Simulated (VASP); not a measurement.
# TaS2 (P6_3/mmc) in VASP: single point with B3LYP5

Aim: the single point of TaS2 with B3LYP5.

Program: VASP 6.6.1. These are calculated values, not measurements. Logs are shortened: lines on timing, memory, paths and dates and some standing lists are left out, and cuts for length are marked.

## (1) The crystal as given

Symmetry: P6_3/mmc, No. 194, hexagonal system. The conventional cell has a = 3.339 Å, b = 3.339 Å, c = 12.551 Å, α = 90.00°, β = 90.00°, γ = 120.00°. Ta (site symmetry -6m2) has 6 S at 2.47 Å as nearest neighbours. S (site symmetry 3m) has 3 Ta at 2.47 Å as nearest neighbours.

The cell is a database's computed one.

## (2) Single point, B3LYP5

POSCAR reads:

```
TaS2
1.0
    3.3385202152      0.0000000000      0.0000000000
   -1.6692601076      2.8912433174      0.0000000000
    0.0000000000      0.0000000000     12.5510734900
Ta S
2 4
Direct
    0.0000000000      0.0000000000      0.7500000000
    0.0000000000      0.0000000000      0.2500000000
    0.3333333333      0.6666666667      0.3734672200
    0.6666666667      0.3333333333      0.8734672200
    0.6666666667      0.3333333333      0.6265327800
    0.3333333333      0.6666666667      0.1265327800
```

INCAR.step1 reads:

```
PREC     = Accurate       # precision mode
ENCUT    = 520            # plane-wave cutoff, eV
EDIFF    = 1E-5           # SCF threshold, eV
ISMEAR   = -1             # smearing method
SIGMA    = 0.05           # smearing width, eV
LREAL    = False          # projectors in reciprocal space
LASPH    = True           # aspherical terms in the spheres
NELM     = 100            # most SCF steps
ALGO     = Normal         # electronic algorithm
ISIF     = 2              # what is computed and relaxed
LWAVE    = True           # write WAVECAR
LCHARG   = False          # write CHGCAR
GGA      = PE             # functional
NBANDS   = 32             # bands
```

INCAR.step2 reads:

```
PREC     = Accurate       # precision mode
ENCUT    = 520            # plane-wave cutoff, eV
EDIFF    = 1E-6           # SCF threshold, eV
ISMEAR   = -1             # smearing method
SIGMA    = 0.05           # smearing width, eV
LREAL    = False          # projectors in reciprocal space
LASPH    = True           # aspherical terms in the spheres
NELM     = 100            # most SCF steps
ALGO     = Normal         # electronic algorithm
ISIF     = 2              # what is computed and relaxed
LWAVE    = False          # write WAVECAR
LCHARG   = False          # write CHGCAR
GGA      = B5             # functional
LHFCALC  = True           # exact exchange
AEXX     = 0.2            # exact-exchange fraction
AGGAX    = 0.72         
AGGAC    = 0.81         
ALDAC    = 0.19         
PRECFOCK = Fast         
HFRCUT   = -1           
ISTART   = 1            
NBANDS   = 32             # bands
```

KPOINTS reads:

```
Automatic mesh
0
Gamma
  5 5 2
```

Potentials or basis: VASP PAW PBE potentials, release 64 (Ta_pv, S).

The run is started by

```
$ cat potpaw_PBE.64/Ta_pv/POTCAR potpaw_PBE.64/S/POTCAR > POTCAR
$ cp INCAR.step1 INCAR
$ mpirun -np 1 vasp_std > vasp.out
$ cp INCAR.step2 INCAR
$ mpirun -np 1 vasp_std > vasp.out
```

OUTCAR:

```text
PREC = Accurate
   ENCUT = 520
   EDIFF = 1E-6
   ISMEAR = -1
   LREAL = False
   LASPH = True
   NELM = 100
   ISIF = 2
   GGA = B5
   LHFCALC = True
   AEXX = 0.2
   PRECFOCK = Fast
   ISTART = 1

 ion  position               nearest neighbor table
   1  0.000  0.000  0.750-   4 2.47   5 2.47   4 2.47   5 2.47   4 2.47   5 2.47
   2  0.000  0.000  0.250-   3 2.47   6 2.47   3 2.47   6 2.47   3 2.47   6 2.47
   3  0.333  0.667  0.373-   2 2.47   2 2.47   2 2.47
   4  0.667  0.333  0.873-   1 2.47   1 2.47   1 2.47
   5  0.667  0.333  0.627-   1 2.47   1 2.47   1 2.47
   6  0.333  0.667  0.127-   2 2.47   2 2.47   2 2.47

  LATTYP: Found a hexagonal cell.
 ALAT       =     3.3385202152
 C/A-ratio  =     3.7594720658

  Lattice vectors:

 A1 = (   3.3385202152,   0.0000000000,   0.0000000000)
 A2 = (  -1.6692601076,   2.8912433174,   0.0000000000)
 A3 = (   0.0000000000,   0.0000000000,  12.5510734900)

Analysis of symmetry for initial positions (statically):
=====================================================================
 Subroutine PRICEL returns:
 Original cell was already a primitive cell.

 Routine SETGRP: Setting up the symmetry group for a
 hexagonal supercell.

 Subroutine GETGRP returns: Found 24 space group operations
 (whereof 12 operations were pure point group operations)
 out of a pool of 24 trial point group operations.

The static configuration has the point symmetry D_3d.
 The point group associated with its full space group is D_6h.

Analysis of symmetry for dynamics (positions and initial velocities):
=====================================================================
 Subroutine PRICEL returns:
 Original cell was already a primitive cell.

 Routine SETGRP: Setting up the symmetry group for a
 hexagonal supercell.

 Subroutine GETGRP returns: Found 24 space group operations
 (whereof 12 operations were pure point group operations)
 out of a pool of 24 trial point group operations.

The dynamic configuration has the point symmetry D_3d.
 The point group associated with its full space group is D_6h.

 Subroutine INISYM returns: Found 24 space group operations
 (whereof 12 operations are pure point group operations),
 and found     1 'primitive' translations

[... 96 lines left out ...]
   TEBEG  =    0.0;   TEEND  =   0.0 temperature during run
   PSTRESS=    0.0 pullay stress
   NELECT =      46.0000    total number of electrons
   NUPDOWN=      -1.0000    fix difference up-down
   EMIN   =  10.00;   EMAX   =-10.00  energy-range for DOS
   EFERMI =   0.00;   METHOD = LEGACY
   ISMEAR =    -1;   SIGMA  =   0.05  broadening in eV -4-tet -1-fermi 0-gaus
   EFERMI_NEDOS =   21; number of points for ismear=-14 and -15
   IALGO  =     38    algorithm
   IMIX   =      1    mixing-type and parameters
     AMIX     =   0.40;   BMIX     =  1.00
     AMIX_MAG =   1.60;   BMIX_MAG =  1.00
  volume/ion in A,a.u.               =      20.19       136.26
  Fermi-wavevector in a.u.,A,eV,Ry     =   1.185462  2.240198 19.120538  1.405320
  Thomas-Fermi vector in A             =   2.321655
   LORBIT       =      0    0 simple, 1 ext, 2 COOP (PROOUT), +10 PAW based schemes
   GGA     = B5    functional components
   LHFCALC =     T    Hartree Fock is set to
   PRECFOCK=fast      Normal, Fast or Accurate (Low or Medium for compatibility)
   ENCUT4O =  -1.0   cutoff for four orbital integrals eV
   NKREDX  =     1    reduce k-point grid by
   NKREDY  =     1    reduce k-point grid by
   NKREDZ  =     1    reduce k-point grid by
   AEXX    =    0.2000 exact exchange contribution
   HFSCREEN=    0.0000 screening length (either q_TF or 0.3 A-1)
   HFSCREENC=   0.0000 screening length for correlation (either q_TF or 0.3 A-1)
   ENCUTFOCK=  -1.0 apply spherical cutoff to Coloumb kernel
   IVDW    =     0    specifies the selected vdW correction
   LEPSILON=     F    determine dielectric tensor
   LRPA    =     F    only Hartree local field effects (RPA)
 non-spin polarized calculation
  energy-cutoff  :      520.00
  volume of cell :      121.15
 maximum number of plane-waves:      3287
 NGX is ok and might be reduce to    28
  NGX = 14; NGY = 14; NGZ = 54

 number of electron      45.9999995 magnetization

 Free energy of the ion-electron system (eV)
  ---------------------------------------------------
  ext. energy  EPLUGINS =         0.00000000
  ---------------------------------------------------
  free energy    TOTEN  =       -52.25565866 eV

  energy without entropy =      -52.24517405  energy(sigma->0) =      -52.25041636

 E-fermi :   4.8898     XC(G=0):  -8.0286

 val. band max:        4.0287640079   @ k =   0.2000   0.2000   0.0000
 cond. band min:       4.9372756000   @ k =   0.4000   0.2000   0.0000
 fundamental gap:      0.9085115920
 Fermi energy:         4.8897685887

 k-point     1 :       0.0000    0.0000    0.0000
  band No.  band energies     occupation
      1     -32.4730      2.00000
      2     -32.4722      2.00000
      3     -32.3310      2.00000
      4     -32.3310      2.00000
      5     -32.3309      2.00000
      6     -32.3309      2.00000
[... 339 lines left out ...]
     31      10.4343      0.00000
     32      10.4343      0.00000

------------------------ aborting loop because EDIFF is reached ----------------------------------------

  FORCE on cell =-STRESS in cart. coord.  units (eV):
  Direction    XX          YY          ZZ          XY          YZ          ZX
  --------------------------------------------------------------------------------------
  -------------------------------------------------------------------------------------
  Total        2.7040653      2.7040653      2.0825396      0.0000000      0.0000000      0.0000000
  in kB       35.7608831     35.7608831     27.5412928      0.0000000      0.0000000      0.0000000
  external PRESSURE =      33.0210196 kB  Pullay stress =       0.0000000 kB

 VOLUME and BASIS-vectors are now :
 -----------------------------------------------------------------------------
  energy-cutoff  :      520.00
  volume of cell :      121.15
      direct lattice vectors                 reciprocal lattice vectors
     3.338520215  0.000000000  0.000000000     0.299533906  0.172935981  0.000000000
    -1.669260108  2.891243317  0.000000000     0.000000000  0.345871962  0.000000000
     0.000000000  0.000000000 12.551073490     0.000000000  0.000000000  0.079674460

 POSITION                                       TOTAL-FORCE (eV/Angst)
 -----------------------------------------------------------------------------------
      0.00000      0.00000      9.41331         0.000000     -0.000000     -0.000000
      0.00000      0.00000      3.13777        -0.000000      0.000000     -0.000000
     -0.00000      1.92750      4.68741        -0.000000      0.000000      0.068548
      1.66926      0.96375     10.96295         0.000000     -0.000000      0.068548
      1.66926      0.96375      7.86366         0.000000     -0.000000     -0.068548
     -0.00000      1.92750      1.58812        -0.000000     -0.000000     -0.068548
 -----------------------------------------------------------------------------------
    total drift:                                0.000000      0.000000      0.000000

  FREE ENERGIE OF THE ION-ELECTRON SYSTEM (eV)
  ---------------------------------------------------
  free  energy   TOTEN  =       -52.2556586635 eV

  energy  without entropy=      -52.2451740487  energy(sigma->0) =      -52.25041636
```

OUTCAR.step1:

```text
PREC = Accurate
   ENCUT = 520
   EDIFF = 1E-5
   ISMEAR = -1
   LREAL = False
   LASPH = True
[... 573 lines left out ...]
      1.66926      0.96375     10.96295         0.000000     -0.000000      0.137229
      1.66926      0.96375      7.86366         0.000000     -0.000000     -0.137229
     -0.00000      1.92750      1.58812        -0.000000      0.000000     -0.137229
 -----------------------------------------------------------------------------------
    total drift:                                0.000000      0.000000      0.000000

  FREE ENERGIE OF THE ION-ELECTRON SYSTEM (eV)
  ---------------------------------------------------
  free  energy   TOTEN  =       -46.4891902411 eV

  energy  without entropy=      -46.4733031111  energy(sigma->0) =      -46.48124668
```

OSZICAR.step1:

```text
N       E                     dE             d eps       ncg     rms          rms(c)
DAV:   1     0.346615260433E+03    0.34662E+03   -0.23025E+04   664   0.134E+03
DAV:   2    -0.301124541754E+02   -0.37673E+03   -0.36170E+03   808   0.332E+02
DAV:   3    -0.491972806649E+02   -0.19085E+02   -0.18811E+02   808   0.710E+01
DAV:   4    -0.496075485381E+02   -0.41027E+00   -0.40831E+00   840   0.110E+01
DAV:   5    -0.496181604385E+02   -0.10612E-01   -0.10607E-01   792   0.172E+00    0.272E+01
DAV:   6    -0.467198090786E+02    0.28984E+01   -0.78894E+00   712   0.165E+01    0.143E+01
DAV:   7    -0.465190016838E+02    0.20081E+00   -0.16297E+00   744   0.610E+00    0.485E+00
DAV:   8    -0.464938524439E+02    0.25149E-01   -0.23731E-01   768   0.277E+00    0.145E+00
DAV:   9    -0.464907345210E+02    0.31179E-02   -0.14785E-02   832   0.676E-01    0.788E-01
DAV:  10    -0.464891737911E+02    0.15607E-02   -0.16304E-02   776   0.648E-01    0.147E-01
DAV:  11    -0.464891326198E+02    0.41171E-04   -0.22940E-03   760   0.240E-01    0.765E-02
DAV:  12    -0.464891630369E+02   -0.30417E-04   -0.13379E-04   736   0.790E-02    0.341E-02
DAV:  13    -0.464891900346E+02   -0.26998E-04   -0.47709E-05   720   0.434E-02    0.203E-02
DAV:  14    -0.464891902411E+02   -0.20656E-06   -0.57867E-06   376   0.147E-02
   1 F= -.46489190E+02 E0= -.46481247E+02  d E =-.158871E-01
```

Run time: 56 min. Hardware: 1 thread of AMD EPYC 7R43 (Zen 3), shared host; peak memory 0.25 GiB.

Results:

| Item | Value |
| --- | --- |
| Free energy | -52.2557 eV |
| Pressure | 3.3 GPa |
| Largest force | 0.069 eV/Å |
| Band gap on the k mesh | none (metal or under the smearing width) |

Forces in eV/Å, atoms in the order of the input:
```
Ta   0.000  0.000  0.000
Ta   0.000  0.000  0.000
S    0.000  0.000  0.069
S    0.000  0.000  0.069
S    0.000  0.000 -0.069
S    0.000  0.000 -0.069
```

Stress tensor (GPa, compression positive):
```
3.58 0.00 0.00
0.00 3.58 0.00
0.00 0.00 2.75
```

Caveat: the k mesh is coarse (spacing up to 0.43 Å⁻¹), so the values aren't converged, least of all with exact exchange; the PAW data sets were made with another functional, which shifts forces and pressure a little.
